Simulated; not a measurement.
Input and command of a calculation (plane waves; scalar-relativistic PAW potentials unless the input names others):

```yaml
crystal:
  lattice:
    - [2.8180739117, 0.0, 0.0]
    - [-1.4090369558, 2.4405235973, 0.0]
    - [0.0, 0.0, 12.9482672651]
  atoms:
    - { symbol: Al, position: [0.0, 0.0, -0.0074787852], spin: 2.0 }
    - { symbol: Al, position: [0.3333333333, 0.6666666667, 0.1666666667] }
    - { symbol: Al, position: [0.6666666667, 0.3333333333, 0.3408121185] }
    - { symbol: Ir, position: [0.0, 0.0, 0.4943609416] }
    - { symbol: Ir, position: [0.3333333333, 0.6666666667, 0.6666666667] }
    - { symbol: Ir, position: [0.6666666667, 0.3333333333, 0.8389723918] }
basis:
  ecutwfc: 420
kpoints:
  mp_grid: { grid: [12, 12, 4] }
hamiltonian:
  xc: pbe
scf:
  occupations: { method: gaussian, width: 0.1 }
  max_iter: 50
output:
  forces: true
  eigenvalues: true
  stress: true
```

```bash
dft run input.yaml --threads 2 --pin off --max-ram 5120MiB --backend cpu --events-out ev --progress --plain --runs-dir out
```

Question: Will this input run?

Answer: The program refuses it, because of a moment without spin polarisation (crystal.atoms[0].spin: not typed → 2.0). Without that key it is accepted.

Abridged log:
```
Error: inconsistent input (magnetization.spin_polarized): false but per-atom `spin:`, `per_species`, `initial_magnetization`, `magnetic_field`, or `spin_locking` is set
```